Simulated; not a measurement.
Si: Bi on a Si site

The calculation used an electronic-structure code, DFT PBE, scalar-relativistic, plane waves, PAW. Settings: 420 eV cutoff, 2×2×2 k-mesh, shifted by half a step, Gaussian smearing of 0.01 eV, collinear spin in charge 0 alone.

Host crystal, relaxed:

```
CELL_PARAMETERS angstrom
0.00000 2.73505 2.73505
2.73505 0.00000 2.73505
2.73505 2.73505 0.00000
ATOMIC_POSITIONS crystal
Si 0.75000 0.75000 0.75000
Si 0.50000 0.50000 0.50000
```

Supercell of 32 atoms, rows in host cell vectors: -1 -1 3; -1 -1 -1; 3 -1 -1. Atoms relax at the host's cell from a start displaced at random by 0.06 Å near the defect, so other minima may exist. The cell is small, so energies carry finite-size errors of tenths of an eV. The host's Kohn–Sham gap is 0.61 eV. Atoms are taken from and returned to the elements' standard states. Charged cells are corrected for image charges with the computed static dielectric tensor (mean 13.0) and aligned with the host's potential at far atoms (alignment terms reach 0.45 eV; the program doubts the alignment in some charges, where it is up to 0.45 eV). No band-filling term is added, and the Fermi level counts from the host's valence band top.

Spin-orbit coupling is left out, which matters for the bands and energies of heavy elements.

Defect: Bi on a Si site at (0.750, 0.750, 0.750) of the host cell.

Problem. What is the formation energy of the neutral defect?

Solution. 1.60 eV.

Problem. Does the neutral defect carry a moment, and how do its surroundings relax?

Solution. It changes the cell's moment by 0.50 μB (a fraction, from partly filled bands). The nearest neighbours before are 4 Si at 2.37 Å; after relaxation the atoms near the site are 4 Si at 2.64 Å; the largest move is 0.27 Å.

Problem. Charges +1, 0 were computed. Which is stable where in the gap?

Solution. Among the charges computed the stable one is +1 at the valence band top, changing to 0 at 0.33 eV. In charge 0 the cell has partly filled bands: a level of the defect may be part filled, the carrier may sit in the host's bands, or levels may cross between the k points, so transitions that involve it are doubtful. Without the alignment that the program doubts, the level (+1/0) would lie at 0.78 eV, outside the gap, so these runs don't decide whether the defect changes charge there. Levels between neighbouring charges: (+1/0) 0.33 eV.

Cost: 3 runs of about 8.7 core-minutes in all, on Arm Neoverse V2 (shared hosts).